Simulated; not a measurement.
**Energy against total moment in CoF2**

System: CoF2, a measured crystal structure (space group P4_2/mnm); the cell holds 6 atoms. Source: COD entry 9009073, which need not be the ambient phase.

```xyz
6
Lattice="4.6951 0.0000 0.0000 0.0000 4.6951 0.0000 0.0000 0.0000 3.1796" Properties=species:S:1:pos:R:3 pbc="T T T"
Co    0.0000    0.0000    0.0000
Co    2.3476    2.3476    1.5898
F     1.4367    1.4367    0.0000
F     0.9108    3.7843    1.5898
F     3.2584    3.2584    0.0000
F     3.7843    0.9108    1.5898
```

Atoms are numbered from 1 in the order listed.

The calculation used DFT, r2SCAN, PAW, plane waves, scalar-relativistic (development build ahead of 0.2.0).

```
Plane-wave cutoff : 500 eV
k-point mesh      : 4×4×6 (Γ-centred)
Occupations       : Gaussian smearing, 0.05 eV
Valence electrons : 62
```

Moments by site are taken inside atomic spheres; the rest lies between them.

A semilocal functional without U tends to delocalise d and f electrons, and can give a metal where the real compound is an insulator.

For a metal this mesh leaves errors of several meV/atom.

Each run fixes N↑ − N↓ and starts with that moment spread in parallel over the Co atoms; no search for lower states follows. F is the free energy per cell, and F(lowest) that of the lowest run, the runs with a free moment included. Each row is one local solution, which need not be the lowest state at that M. The run at M = 0 starts without moments and gives the spin-unpolarised solution; a state with cancelling moments wasn't tried, and may lie lower. The program warns that the SCF threshold is loose for stress, so pressures can be off by 0.1 GPa or more.

The run at M = 4.00 μB took 18 s on 2 threads of Arm Neoverse V2, on a shared host, peak memory 0.55 GiB.

| fixed M (μB/cell) | F − F(lowest) (meV/cell) | moments of Co1 Co2 F3 F4 F5 F6 (μB) | absolute moment (μB) | pressure (GPa) |
| --- | --- | --- | --- | --- |
| 0.00 | 3587 | 0.00 0.00 0.00 0.00 0.00 0.00 | 0.00 | -12.9 |
| 2.00 | 1908 | 0.88 0.88 0.04 0.04 0.04 0.04 | 3.30 | -5.8 |
| 4.00 | 1814 | 1.82 1.82 0.03 0.03 0.03 0.03 | 4.06 | -7.2 |
| 6.00 | 0 | 2.63 2.63 0.10 0.10 0.10 0.10 | 6.04 | -0.8 |
| 8.00 | 6043 | 3.05 3.05 0.23 0.23 0.23 0.23 | 8.00 | 8.8 |

The lowest fixed-moment run is the one at M = 6.00 μB (0 meV). With the constraint released: “parallel moments, free total moment [Co1 3.00, Co2 3.00 μB]” ends at 6.00 μB, 0 meV; “parallel moments scaled by 0.1, free total moment [Co1 0.30, Co2 0.30 μB]” ends at 6.00 μB, 0 meV. No free run was started from opposed moments. At M = 2.00 μB the absolute moment far exceeds M, as opposite spins partly cancel within or between atoms, so the M = 0 row needn't join the others.
